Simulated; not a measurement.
**BeTl2F4: gradients before and after relaxing the atoms**

Start: a measured structure from the Crystallography Open Database (COD), taken as it stands.

Space group Pnma (No. 62); a = 7.7238, b = 5.9023, c = 10.4499 Å.

| site | Wyckoff | site symmetry | x | y | z |
| --- | --- | --- | --- | --- | --- |
| Be | 4c | .m. | 0.2343 | 0.2500 | 0.4195 |
| Tl5 | 4c | .m. | 0.1679 | 0.2500 | 0.0901 |
| Tl9 | 4c | .m. | 0.9922 | 0.2500 | 0.6943 |
| F13 | 8d | 1 | 0.3021 | 0.0370 | 0.3517 |
| F21 | 4c | .m. | 0.0355 | 0.2500 | 0.4167 |
| F25 | 4c | .m. | 0.2997 | 0.2500 | 0.5575 |

One atom of each set is listed.

Level of theory: DFT, PBE, plane waves and PAW, scalar-relativistic, 420 eV cutoff, Γ-centred 3×4×3 k-points, Fermi–Dirac smearing 0.02 eV.

The largest force at the start is 0.87 eV/Å. Relaxing the ions at fixed cell moves them by 0.055 Å at most (atom 27, F) and 0.041 Å rms. End positions:

Be (0.2339, 0.2500, 0.4199)
Tl5 (0.1653, 0.2500, 0.0881)
Tl9 (0.9894, 0.2500, 0.6920)
F13 (0.3074, 0.0322, 0.3535)
F21 (0.0322, 0.2500, 0.4150)
F25 (0.3015, 0.2500, 0.5626)

```
site  moved (Å)                                                  first shell before                                                   first shell after  V_zz before (10²¹ V/m²)  η before
  Be      0.006                                                  4 F at 1.53–1.54 Å                                                  4 F at 1.56–1.58 Å                   -0.022      0.86
 Tl5      0.029  11 F at 2.84–3.56 Å; also 4 Be at 3.35–3.53 Å, 3 Tl at 3.89–3.91 Å  11 F at 2.83–3.57 Å; also 4 Be at 3.33–3.52 Å, 3 Tl at 3.85–3.93 Å                     1.81      0.47
 Tl9      0.032                                                  9 F at 2.77–3.18 Å                                                  9 F at 2.76–3.16 Å                    -3.25      0.84
 F13      0.053                                                      1 Be at 1.54 Å                                                      1 Be at 1.57 Å                     4.39      0.06
 F21      0.031                                                      1 Be at 1.54 Å                                                      1 Be at 1.56 Å                     5.42      0.13
 F25      0.055                                                      1 Be at 1.53 Å                                                      1 Be at 1.58 Å                     4.00      0.07
```

**Question.** What are V_zz and η after the relaxation?

**Answer.** 

```
site  V_zz after  η after  change of V_zz
  Be       0.069     0.73               –
 Tl5        1.97     0.72           +0.16
 Tl9       -3.76     0.85           -0.51
 F13        4.78     0.02           +0.39
 F21        5.77     0.11           +0.35
 F25        4.49     0.04           +0.49
```

The largest change of V_zz along a kept axis is on Tl9, from -3.25 to -3.76. In per cent, |V_zz| changes by +9 to +16 on Tl, +6 to +12 on F (all sites that start above 0.5). Where |V_zz| stays above 0.1 and the axes keep their order, η moves most on Tl5, from 0.47 to 0.72. On Be the largest principal value lies along another axis in the second run, so the two V_zz can't be compared directly.

Spin–orbit coupling is left out, which by the program's warning shifts gradients at and beside Tl by some per cent, and by up to a factor of two.

Of two timed runs behind this (inputs of 28 atoms), the shorter needed 80 s of wall time and the longer 3.3 min, on one thread of Arm Neoverse V2. Launch command: `dft run input.yaml --threads 1 --pin off --max-ram 3072MiB --backend cpu --events-out ev --progress --plain --runs-dir out`. The hosts were shared, so the times are rough. The program was a development build.
